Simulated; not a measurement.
# LiHfSe$_{2}$ (P-3m1): electronic heat capacity and spin susceptibility from the density of states

Theory: DFT PBE, scalar-relativistic, plane waves, PAW.

Plane waves to 420 eV, a k mesh through Γ of 15×15×6 on the computed 4-atom cell and Gaussian smearing (0.10 eV); no spin polarisation.

Relaxed cell: P-3m1, a = 3.715 Å, b = 3.715 Å, c = 6.673 Å, α = 90.00°, β = 90.00°, γ = 120.00°, 4 atoms in the primitive cell. Whether it is the stable form of this composition wasn't checked.

The density of states at the Fermi level is 1.434 states/eV in the cell of 4 atoms (1 formula unit; both spins, tetrahedra on a 23×23×9 mesh).

What Sommerfeld coefficient and Pauli susceptibility does this give?

Per formula unit N(E_F) = 1.434 states/eV. γ = (π²/3) k_B² N(E_F) N_A = 2.357 mJ/(mol K²) per state/eV, so γ = 3.4 mJ/(mol K²), a mole of formula units. χ_P = μ_B² N(E_F) N_A = 3.23×10⁻⁵ emu/mol per state/eV gives 4.6×10⁻⁵ emu/mol. This is the bare band result: a measured γ of the same phase is as a rule larger by a factor 1 + λ from phonons and spin fluctuations, the spin part of χ is larger by the Stoner factor, and a measured χ also holds orbital and core terms. N(E_F) at one energy is sensitive to the mesh where the density of states has sharp peaks.

Spin-orbit coupling is left out, which matters for the bands of heavy elements. Spin polarisation was left out, and a magnetic state may lie lower.

Time and hardware: the PBE single point behind this (4 atoms in its input) took 1.7 min (wall time) on one thread (processor not recorded). The program was a development build.
